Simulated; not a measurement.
# YAlGe: a hydrostatic pressure series

An exercise on one series of results from a longer session: the logs are not shown, and one member is left open.

Method: DFT PBEsol, scalar-relativistic, plane waves, PAW.

1 further run of the same task is left out (set aside as unsound or not needed).

**Starting point**

Symmetry: Cmcm, No. 63, orthorhombic system. The conventional cell has a = 4.024 Å, b = 10.321 Å, c = 5.726 Å, α = 90.00°, β = 90.00°, γ = 90.00°. Around Y (site symmetry m2m) lie 5 Ge at 2.91 to 3.05 Å and 4 Al at 3.16 Å. Al (site symmetry 2/m) has 4 Ge at 2.70 Å and 2 Al at 2.86 Å in its first shell of neighbours. Ge (site symmetry m2m) has 4 Al at 2.70 Å and 5 Y at 2.91 to 3.05 Å in its first shell of neighbours.

As a file:

```xyz
6
Lattice="2.0118 -5.1604 0.0000 2.0118 5.1604 0.0000 0.0000 0.0000 5.7258" Properties=species:S:1:pos:R:3 pbc="T T T"
Y     2.0118   -1.9698    4.2943
Y     2.0118    1.9698    1.4314
Al    0.0000    0.0000    2.8629
Al    0.0000    0.0000    0.0000
Ge    2.0118    1.0840    4.2943
Ge    2.0118   -1.0840    1.4314
```

It is the result of an earlier relaxation at this level (volume 19.81 Å³/atom; gap on the mesh: none (metal)).

The first run:

The input, input.yaml:

```yaml
crystal:
  lattice:
    - [2.0246740892, -5.1935162486, 0.0]
    - [2.0246740892, 5.1935162486, 0.0]
    - [0.0, 0.0, 5.7625543602]
  atoms:
    - { symbol: "Y", position: [0.6908609169, 0.3091390831, 0.75] }
    - { symbol: "Y", position: [0.3091390831, 0.6908609169, 0.25] }
    - { symbol: Al, position: [0.0, 0.0, 0.5] }
    - { symbol: Al, position: [0.0, 0.0, 0.0] }
    - { symbol: Ge, position: [0.3949661447, 0.6050338553, 0.75] }
    - { symbol: Ge, position: [0.6050338553, 0.3949661447, 0.25] }
basis:
  ecutwfc: 420
kpoints:
  mp_grid: { grid: [10, 10, 6] }
hamiltonian:
  xc: pbesol
scf:
  occupations: { method: gaussian, width: 0.1 }
output:
  forces: true
  stress: true
  eigenvalues: true
relax:
  adjacent_minimum: "off"
  f_tol: 0.008
  max_steps: 50
  cell: { stress_tol: 0.08, p_target: -2.0 }
```

Command:

```sh
dft run input.yaml --threads 1 --pin off --max-ram 2560MiB --backend cpu --events-out ev --progress --plain --runs-dir out
```

Steps of the session up to this table: Target pressure -2 GPa; Relaxing at 2 GPa; Target pressure 5 GPa; Relaxing at 10 GPa; Relaxing at 20 GPa; 40 GPa.

One of the session's tables, all rows but one given; the rest of the session is left out.

It belongs to the step «Volume, cell and gap against pressure». Lengths are those of the vectors of the cell that was run:

| P (GPa) | V (Å³/atom) | a (Å) | b (Å) | c (Å) | ΔH (eV/atom) |
| --- | --- | --- | --- | --- | --- |
| -2 | 20.29 | 5.584 | 5.584 | 5.772 | -0.250 |
| 0 | 19.81 | 5.539 | 5.539 | 5.726 | 0.000 |
| 2 | 19.39 | 5.498 | 5.498 | 5.685 | 0.245 |
| 5 | 18.83 | 5.442 | 5.442 | 5.631 | 0.602 |
| 10 | 18.06 | 5.362 | 5.362 | 5.553 | 1.178 |
| 20 | ? | ? | ? | ? | ? |
| 40 | 15.25 | 5.055 | 5.055 | 5.247 | 4.262 |

Estimate the missing values for P (GPa) = 20.

Worked estimate for «V (Å³/atom)». A straight line through the neighbours (10, 18.06) and (40, 15.25) gives 18.06 + (15.25 − 18.06) × (20 − 10) / (40 − 10) = 17.12; a parabola fitted to 3 rows on both sides gives 16.78.

**Answer.** V (Å³/atom): 16.86; a (Å): 5.237; b (Å): 5.237; c (Å): 5.426; ΔH (eV/atom): 2.265. In «V (Å³/atom)» the line misses by +0.26 and the parabola by -0.08.

ΔH is E + PV over the energy at zero pressure; a, b and c are the vectors of the computed cell. 

Time and hardware: 7 timed runs behind this (inputs of 6 atoms) needed 50 s to 3.1 min of wall time each (median 56 s), on one thread of Arm Neoverse V1 or Intel Xeon 6975P-C (Granite Rapids). Among them: PBEsol cell relaxation, 3.1 min. The hosts were shared, so the times are rough. The program was a development build.
